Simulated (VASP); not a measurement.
# CeH2 (Fm-3m) in VASP: notebook

One crystal, CeH2, is run at these levels: PBE; tasks: single point.

Everything below comes from runs of VASP 6.6.1. Logs are shortened: lines on timing, memory, paths and dates and some standing lists are left out, and cuts for length are marked.

**1. Starting point**

It takes space group Fm-3m (No. 225, cubic). Conventional cell: a = 5.590 Å, b = 5.590 Å, c = 5.590 Å, α = 90.00°, β = 90.00°, γ = 90.00°. Ce (site symmetry m-3m) has 8 H at 2.42 Å as nearest neighbours. Around H (site symmetry -43m) lie 4 Ce at 2.42 Å.

**2. Single point, PBE, collinear spin, ferromagnetic start**

The input, INCAR:

```
SYSTEM = CeH2
ADDGRID  = .FALSE.      
ALGO     = Normal         ! electronic algorithm
EDIFF    = 1E-6           ! SCF threshold, eV
ENCUT    = 400            ! plane-wave cutoff, eV
GGA      = PE             ! functional
ISIF     = 2              ! what is computed and relaxed
ISMEAR   = 0              ! smearing method
ISPIN    = 2              ! spin polarisation
LASPH    = .TRUE.         ! aspherical terms in the spheres
LCHARG   = .FALSE.        ! write CHGCAR
LMAXMIX  = 6              ! l up to which the mixer works
LORBIT   = 11             ! projections on sites
LREAL    = .FALSE.        ! projectors in reciprocal space
LWAVE    = .FALSE.        ! write WAVECAR
MAGMOM   = 1 0 0          ! initial moments
NBANDS   = 18             ! bands
NELM     = 100            ! most SCF steps
PREC     = Accurate       ! precision mode
SIGMA    = 0.05           ! smearing width, eV
```

The input, KPOINTS:

```
k-points
0
G
  3 3 3
  0 0 0
```

The input, POSCAR:

```
CeH2
1.0
    0.0000000000      2.7950000000      2.7950000000
    2.7950000000      0.0000000000      2.7950000000
    2.7950000000      2.7950000000      0.0000000000
Ce H
1 2
Direct
    0.0000000000      0.0000000000      0.0000000000
    0.7500000000      0.7500000000      0.7500000000
    0.2500000000      0.2500000000      0.2500000000
```

Potentials or basis: VASP PAW PBE potentials, release 64 (Ce, H).

On the command line:

```sh
cat potpaw_PBE.64/Ce/POTCAR potpaw_PBE.64/H/POTCAR > POTCAR
mpirun -np 1 vasp_std > vasp.out
```

OUTCAR:

```text
SYSTEM = CeH2
   EDIFF = 1E-6
   ENCUT = 400
   GGA = PE
   ISIF = 2
   ISMEAR = 0
   ISPIN = 2
   LASPH = .TRUE.
   LORBIT = 11
   LREAL = .FALSE.
   NELM = 100
   PREC = Accurate

 Found      4 irreducible k-points:

 Following reciprocal coordinates:
            Coordinates               Weight
  0.000000  0.000000  0.000000      1.000000
  0.333333  0.000000  0.000000      8.000000
  0.333333  0.333333  0.000000      6.000000
 -0.333333  0.333333  0.000000     12.000000
   k-points           NKPTS =      4   k-points in BZ     NKDIM =      4   number of bands    NBANDS=     18
   number of dos      NEDOS =    301   number of ions     NIONS =      3
   total plane-waves  NPLWV =  21952
   dimension x,y,z NGX =    28 NGY =   28 NGZ =   28
   dimension x,y,z NGXF=    56 NGYF=   56 NGZF=   56
   ions per type =               1   2
   NGX,Y,Z   is equivalent  to a cutoff of  11.78, 11.78, 11.78 a.u.
   NGXF,Y,Z  is equivalent  to a cutoff of  23.55, 23.55, 23.55 a.u.
 SYSTEM =  CeH2
   PREC   = accura    normal or accurate (medium, high low for compatibility)
   ISTART =      0    job   : 0-new  1-cont  2-samecut
   ICHARG =      2    charge: 1-file 2-atom 10-const
   ISPIN  =      2    spin polarized calculation?
   LNONCOLLINEAR =      F non collinear calculations
   LSORBIT =      F    spin-orbit coupling
   LASPH  =      T    aspherical Exc in radial PAW
   ENCUT  =  400.0 eV  29.40 Ry    5.42 a.u.   6.45  6.45  6.45*2*pi/ulx,y,z
   NELM   =    100;   NELMIN=  2; NELMDL= -5     # of ELM steps
   EDIFF  = 0.1E-05   stopping-criterion for ELM
[... 12 lines left out ...]
   EMIN   =  10.00;   EMAX   =-10.00  energy-range for DOS
   EFERMI =   0.00;   METHOD = LEGACY
   ISMEAR =     0;   SIGMA  =   0.05  broadening in eV -4-tet -1-fermi 0-gaus
   EFERMI_NEDOS =   21; number of points for ismear=-14 and -15
   IALGO  =     38    algorithm
   IMIX   =      4    mixing-type and parameters
     AMIX     =   0.40;   BMIX     =  1.00
     AMIX_MAG =   1.60;   BMIX_MAG =  1.00
  volume/ion in A,a.u.               =      14.56        98.23
  Fermi-wavevector in a.u.,A,eV,Ry     =   1.120450  2.117343 17.080856  1.255408
  Thomas-Fermi vector in A             =   2.257096
   LORBIT       =     11    0 simple, 1 ext, 2 COOP (PROOUT), +10 PAW based schemes
   GGA     = PE    functional components
   LHFCALC =     F    Hartree Fock is set to
   AEXX    =    0.0000 exact exchange contribution
   IVDW    =     0    specifies the selected vdW correction
   LEPSILON=     F    determine dielectric tensor
   LRPA    =     F    only Hartree local field effects (RPA)
 spin polarized calculation
 Gauss-broadening in eV      SIGMA  =   0.05
  energy-cutoff  :      400.00
  volume of cell :       43.67
 maximum number of plane-waves:       821
 NGX is ok and might be reduce to    28
   NGX = 13   NGY = 13   NGZ = 13

 number of electron      14.0000000 magnetization       0.6663172

 Free energy of the ion-electron system (eV)
  ---------------------------------------------------
  ext. energy  EPLUGINS =         0.00000000
  ---------------------------------------------------
  free energy    TOTEN  =       -14.19188831 eV

  energy without entropy =      -14.17655564  energy(sigma->0) =      -14.18422197

 E-fermi :   5.1601     XC(G=0):  -9.7331

 val. band max:        5.1079241906   @ k =  -0.3333   0.3333   0.0000
 cond. band min:       5.1804500475   @ k =  -0.3333   0.3333   0.0000
 fundamental gap:      0.0725258568
 Fermi energy:         5.1601024750

 spin component 1

 k-point     1 :       0.0000    0.0000    0.0000
  band No.  band energies     occupation
      1     -29.6677      1.00000
      2     -12.0085      1.00000
      3     -12.0085      1.00000
      4     -12.0085      1.00000
      5      -1.1245      1.00000
      6       2.8498      1.00000
[... 10 lines left out ...]
     17       8.6803      0.00000
     18       8.6803      0.00000
[... 43 lines left out ...]
 k-point     4 :      -0.3333    0.3333    0.0000
  band No.  band energies     occupation
      1     -29.5620      1.00000
      2     -12.5807      1.00000
      3     -12.5589      1.00000
      4     -12.1829      1.00000
      5       1.1047      1.00000
      6       1.8145      1.00000
[... 10 lines left out ...]
     17      10.4733      0.00000
     18      12.2185      0.00000
 Fermi energy:         5.1601024750

 spin component 2

 k-point     1 :       0.0000    0.0000    0.0000
  band No.  band energies     occupation
      1     -29.3460      1.00000
      2     -11.7587      1.00000
      3     -11.7587      1.00000
      4     -11.7587      1.00000
      5      -1.1049      1.00000
      6       2.8895      1.00000
[... 10 lines left out ...]
     17       8.7814      0.00000
     18       8.7814      0.00000
[... 43 lines left out ...]
 k-point     4 :      -0.3333    0.3333    0.0000
  band No.  band energies     occupation
      1     -29.2369      1.00000
      2     -12.3473      1.00000
      3     -12.3249      1.00000
      4     -11.9367      1.00000
      5       1.1353      1.00000
      6       1.8477      1.00000
[... 10 lines left out ...]
     17      10.6026      0.00000
     18      12.3735      0.00000

------------------------ aborting loop because EDIFF is reached ----------------------------------------

  FORCE on cell =-STRESS in cart. coord.  units (eV):
  Direction    XX          YY          ZZ          XY          YZ          ZX
  --------------------------------------------------------------------------------------
  -------------------------------------------------------------------------------------
  Total       -1.2428521     -1.2428521     -1.2428521      0.0000000      0.0000000      0.0000000
  in kB      -45.5989237    -45.5989237    -45.5989237      0.0000000      0.0000000      0.0000000
  external PRESSURE =     -45.5989237 kB  Pullay stress =       0.0000000 kB

 VOLUME and BASIS-vectors are now :
 -----------------------------------------------------------------------------
  energy-cutoff  :      400.00
  volume of cell :       43.67
      direct lattice vectors                 reciprocal lattice vectors
     0.000000000  2.795000000  2.795000000    -0.178890877  0.178890877  0.178890877
     2.795000000  0.000000000  2.795000000     0.178890877 -0.178890877  0.178890877
     2.795000000  2.795000000  0.000000000     0.178890877  0.178890877 -0.178890877

 POSITION                                       TOTAL-FORCE (eV/Angst)
 -----------------------------------------------------------------------------------
      0.00000      0.00000      0.00000        -0.000000     -0.000000     -0.000000
      4.19250      4.19250      4.19250         0.000000     -0.000000     -0.000000
      1.39750      1.39750      1.39750        -0.000000      0.000000      0.000000
 -----------------------------------------------------------------------------------
    total drift:                               -0.000000     -0.000000      0.000000

  FREE ENERGIE OF THE ION-ELECTRON SYSTEM (eV)
  ---------------------------------------------------
  free  energy   TOTEN  =       -14.1918883090 eV

  energy  without entropy=      -14.1765556392  energy(sigma->0) =      -14.18422197

 total charge

# of ion       s       p       d       f       tot
--------------------------------------------------
    1        2.013   5.740   0.726   1.002   9.481
    2        0.540   0.005   0.000   0.000   0.545
    3        0.540   0.005   0.000   0.000   0.545
--------------------------------------------------
tot          3.094   5.750   0.726   1.002  10.571

 magnetization (x)

# of ion       s       p       d       f       tot
--------------------------------------------------
    1       -0.001  -0.005  -0.010   0.682   0.666
    2       -0.003   0.000   0.000   0.000  -0.003
    3       -0.003   0.000   0.000   0.000  -0.003
--------------------------------------------------
tot         -0.008  -0.005  -0.010   0.682   0.659
```

OSZICAR:

```text
N       E                     dE             d eps       ncg     rms          rms(c)
DAV:   1     0.944121279609E+02    0.94412E+02   -0.44312E+03   288   0.681E+02
DAV:   2    -0.569142756439E+01   -0.10010E+03   -0.83809E+02   322   0.147E+02
DAV:   3    -0.147902635397E+02   -0.90988E+01   -0.89170E+01   322   0.571E+01
DAV:   4    -0.150542493545E+02   -0.26399E+00   -0.26044E+00   462   0.780E+00
DAV:   5    -0.150553322620E+02   -0.10829E-02   -0.10806E-02   392   0.549E-01    0.860E+00
DAV:   6    -0.151153267053E+02   -0.59994E-01   -0.91074E+00   350   0.128E+01    0.126E+01
DAV:   7    -0.142990389871E+02    0.81629E+00   -0.18712E+00   304   0.108E+01    0.543E+00
DAV:   8    -0.142262443795E+02    0.72795E-01   -0.17986E-01   368   0.227E+00    0.200E+00
DAV:   9    -0.141981396362E+02    0.28105E-01   -0.87620E-02   384   0.182E+00    0.113E+00
DAV:  10    -0.141916103362E+02    0.65293E-02   -0.10533E-02   426   0.680E-01    0.385E-01
DAV:  11    -0.141921009181E+02   -0.49058E-03   -0.24770E-03   388   0.419E-01    0.172E-01
DAV:  12    -0.141919679149E+02    0.13300E-03   -0.31875E-04   432   0.118E-01    0.137E-01
DAV:  13    -0.141918827236E+02    0.85191E-04   -0.13233E-04   304   0.115E-01    0.506E-02
DAV:  14    -0.141918879094E+02   -0.51857E-05   -0.15677E-05   352   0.209E-02    0.158E-02
DAV:  15    -0.141918891550E+02   -0.12457E-05   -0.16741E-06   366   0.902E-03    0.101E-02
DAV:  16    -0.141918883090E+02    0.84601E-06   -0.88374E-07   204   0.626E-03
   1 F= -.14191888E+02 E0= -.14184222E+02  d E =-.153327E-01  mag=     0.6664
```

stdout:

```text
POSCAR found type information on POSCAR CeH
 POSCAR found :  2 types and       3 ions
 scaLAPACK will be used
 LDA part: xc-table for (Slater+PW92), standard interpolation
 POSCAR, INCAR and KPOINTS ok, starting setup
 FFT: planning ... GRIDC
 FFT: planning ... GRID_SOFT
 FFT: planning ... GRID
 WAVECAR not read
 entering main loop
```

Wall time 8.9 s (1 thread of Intel Xeon 6975P-C (Granite Rapids), shared host); peak memory 0.17 GiB.

The run converged, but some of its settings lie outside the range that counts as converged, so its numbers aren't taken as properties of the crystal.

What came out:

- Free energy: -14.1919 eV
- Pressure: -4.6 GPa
- Band gap on the k mesh: none (metal or under the smearing width)
- Net moment: 0.67 μB per cell
- Site moments: Ce +0.67; H -0.00 μB
- Valence electrons inside the program's atomic spheres: Ce 9.48; H 0.55

Caveat: the k mesh is coarse (spacing up to 0.65 Å⁻¹), so the values aren't converged; the magnetic or orbital state may not be the lowest; spin-orbit coupling is left out, which moves the levels of the heavy elements; without U or exact exchange the f levels are misplaced, which can close gaps and shift moments and volumes.

**3. Single point, PBE, collinear spin, ferromagnetic start**

Edit INCAR of step 2 so:

```diff
@@ -4,3 +4,3 @@
 EDIFF    = 1E-6           ! SCF threshold, eV
-ENCUT    = 400            ! plane-wave cutoff, eV
+ENCUT    = 250            ! plane-wave cutoff, eV
 GGA      = PE             ! functional
```

The input, KPOINTS:

```
k-points
0
G
  4 4 4
  0 0 0
```

POSCAR is that of step 2.

Potentials or basis: VASP PAW PBE potentials, release 64 (Ce, H).

On the command line:

```sh
cat potpaw_PBE.64/Ce/POTCAR potpaw_PBE.64/H/POTCAR > POTCAR
mpirun -np 1 vasp_std > vasp.out
```

Wall time 7.1 s (1 thread of Intel Xeon 6975P-C (Granite Rapids), shared host); peak memory 0.13 GiB.

The run converged, but a check on its numbers failed (symmetry, net force, bounds or a known fault of this set-up), so they aren't taken as properties of the crystal.

Caveat: the k mesh is coarse (spacing up to 0.49 Å⁻¹), so the values aren't converged; the cutoff lies under the usual one of these potentials, so the numbers hold a large basis-set error; the magnetic or orbital state may not be the lowest; spin-orbit coupling is left out, which moves the levels of the heavy elements; without U or exact exchange the f levels are misplaced, which can close gaps and shift moments and volumes.

**4. Single point, PBE, collinear spin, ferromagnetic start**

Edit INCAR of step 3 so:

```diff
@@ -4,3 +4,3 @@
 EDIFF    = 1E-6           ! SCF threshold, eV
-ENCUT    = 250            ! plane-wave cutoff, eV
+ENCUT    = 450            ! plane-wave cutoff, eV
 GGA      = PE             ! functional
```

The input, KPOINTS:

```
k-points
0
G
  3 3 3
  0 0 0
```

POSCAR is that of step 3.

On the command line:

```sh
cat potpaw_PBE.64/Ce/POTCAR potpaw_PBE.64/H/POTCAR > POTCAR
mpirun -np 1 vasp_std > vasp.out
```

Run time: 8.9 s. Hardware: 1 thread of Intel Xeon 6975P-C (Granite Rapids), shared host; peak memory 0.17 GiB.

The run converged, but some of its settings lie outside the range that counts as converged, so its numbers aren't taken as properties of the crystal.

What came out:

- Free energy: -14.1917 eV
- Pressure: -4.3 GPa
- Band gap on the k mesh: none (metal or under the smearing width)
- Net moment: 0.67 μB per cell
- Site moments: Ce +0.67; H -0.00 μB
- Valence electrons inside the program's atomic spheres: Ce 9.49; H 0.54

Caveat: the k mesh is coarse (spacing up to 0.65 Å⁻¹), so the values aren't converged; the magnetic or orbital state may not be the lowest; spin-orbit coupling is left out, which moves the levels of the heavy elements; without U or exact exchange the f levels are misplaced, which can close gaps and shift moments and volumes.

**5. Single point, PBE, collinear spin, ferromagnetic start**

Edit INCAR of step 4 so:

```diff
@@ -4,3 +4,3 @@
 EDIFF    = 1E-6           ! SCF threshold, eV
-ENCUT    = 450            ! plane-wave cutoff, eV
+ENCUT    = 300            ! plane-wave cutoff, eV
 GGA      = PE             ! functional
```

The input, KPOINTS:

```
k-points
0
G
  4 4 4
  0 0 0
```

POSCAR is that of step 4.

On the command line:

```sh
cat potpaw_PBE.64/Ce/POTCAR potpaw_PBE.64/H/POTCAR > POTCAR
mpirun -np 1 vasp_std > vasp.out
```

Wall time 8.5 s (1 thread of Intel Xeon 6975P-C (Granite Rapids), shared host); peak memory 0.15 GiB.

The run converged, but some of its settings lie outside the range that counts as converged, so its numbers aren't taken as properties of the crystal.

Results:

| Item | Value |
| --- | --- |
| Free energy | -14.1859 eV |
| Band gap on the k mesh | none (metal or under the smearing width) |
| Net moment | 0.97 μB per cell |
| Site moments | Ce +0.85; H -0.01 μB |
| Valence electrons inside the program's atomic spheres | Ce 9.50; H 0.55 |

Caveat: the k mesh is coarse (spacing up to 0.49 Å⁻¹), so the values aren't converged; the cutoff is under 1.25 times the usual one of these potentials, so pressure, stress and relaxed cells hold a basis-set (Pulay) error; the magnetic or orbital state may not be the lowest; spin-orbit coupling is left out, which moves the levels of the heavy elements; without U or exact exchange the f levels are misplaced, which can close gaps and shift moments and volumes.

**6. The reference run**

An earlier run on the cell as given: functional PBE; potentials or basis VASP PAW PBE potentials, release 64 (Ce, H); cutoff 520 eV; k mesh 8 × 8 × 8; occupations fermi-dirac, width 0.05 eV; collinear spin, ferromagnetic start; starting moments [1.0, 0.0, 0.0] μB.

- Pressure: -3.6 GPa
- Band gap on the k mesh: none (metal or under the smearing width)
- Net moment: 0.97 μB per cell
- Site moments: Ce +0.85; H -0.01 μB
- Valence electrons inside the program's atomic spheres: Ce 9.53; H 0.54
